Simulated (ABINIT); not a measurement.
SnS:

```
Sn S
1.0
     2.07400   -5.74000    0.00000
     2.07400    5.74000    0.00000
     0.00000    0.00000    4.17700
Sn S
2 2
Direct
  0.12000 0.88000 0.75000
  0.88000 0.12000 0.25000
  0.34900 0.65100 0.75000
  0.65100 0.34900 0.25000
```

Measurements of this composition are mostly on another form, of space group No. 62.

Base run:

| Item | Value |
| --- | --- |
| Program | ABINIT 10.8.3 (patched build) |
| Functional | RPBE |
| Potentials or basis | JTH PAW PBE v2.0 |
| Cutoff | 707 eV |
| k mesh | 7 × 7 × 7 |
| Occupations | fermi-dirac, width 0.05 eV |
| Spin | no spin polarisation |

Its results: band gap on the k mesh 0.87 eV, indirect (least direct gap 1.01 eV); pressure 0.1 GPa; largest force 0.378 eV/Å.

Task: The run is repeated on the same cell with these changes: functional from RPBE to PBE. What comes out?

Result: Band gap on the k mesh 0.84 eV, indirect (least direct gap 0.98 eV); pressure -1.6 GPa; largest force 0.404 eV/Å.

PBE binds more tightly than RPBE, so the same cell stands under less pressure.

Caveats: spin-orbit coupling is left out, which moves the levels of the heavy elements; an odd mesh through Γ misses points on the zone boundary, where band edges often lie; the cell was measured hot, at 905 K; the PAW data sets were made with another functional, which shifts forces and pressure a little (some runs).

Wall time of the runs with 4 atoms in the input: PBE single point, 5 min; RPBE single point, 5.3 min. They ran on one thread of Arm Neoverse V1. Launch command: `abinit run.abi > log 2>&1`. Each time covers all that its run computed. The hosts were shared with other jobs.
